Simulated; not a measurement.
Here is a calculation.

Contents of input.yaml:

```yaml
crystal:
  lattice:
    - [-2.13486789, 2.13486789, 4.93463177]
    - [2.13486789, -2.13486789, 4.93463177]
    - [2.13486789, 2.13486789, -4.93463177]
  atoms:
    - { symbol: La, position: [0.99949889, 0.99949889, 0.0] }
    - { symbol: Rh, position: [0.65453058, 0.65453058, 0.0] }
    - { symbol: Si, position: [0.76201892, 0.26201892, 0.5] }
    - { symbol: Si, position: [0.26201892, 0.76201892, 0.5] }
    - { symbol: Si, position: [0.41193168, 0.41193168, 0.0] }
hamiltonian:
  xc: pbesol
  pseudopotentials: { kind: paw }
kpoints:
  mp_grid: { grid: [9, 9, 9] }
scf:
  occupations: { method: fermi_dirac, width: 0.05 }
output:
  forces: true
  stress: true
  eigenvalues: true
  write_density: true
  write_potential: true
  elf: true
  volumetric_format: npy
relax:
  f_tol: 0.01
  max_steps: 40
  cell: { stress_tol: 0.05, p_target: 20.0 }
```

Potentials or basis: built-in PAW.

Launch:

```console
$ dft run input.yaml --threads 2 --pin off --max-ram 5632MiB --backend cpu --events-out ev --progress --plain --runs-dir out
```

Problem. Estimate the band gap on the k mesh.

Solution. None (metal or under the smearing width).

Problem. Predict the space group after relaxing (to 0.05 Å).

Solution. I4mm (No. 107).

Final structure:
```
La Rh Si
1.0
    -2.02912    2.02912    4.73295
     2.02912   -2.02912    4.73295
     2.02912    2.02912   -4.73295
La Rh Si
1 1 3
Direct
  0.00280 0.00280 0.00000
  0.65006 0.65006 0.00000
  0.76425 0.26425 0.50000
  0.26425 0.76425 0.50000
  0.40863 0.40863 0.00000
```

 The run has no spin-orbit coupling, so splittings on La are missing.
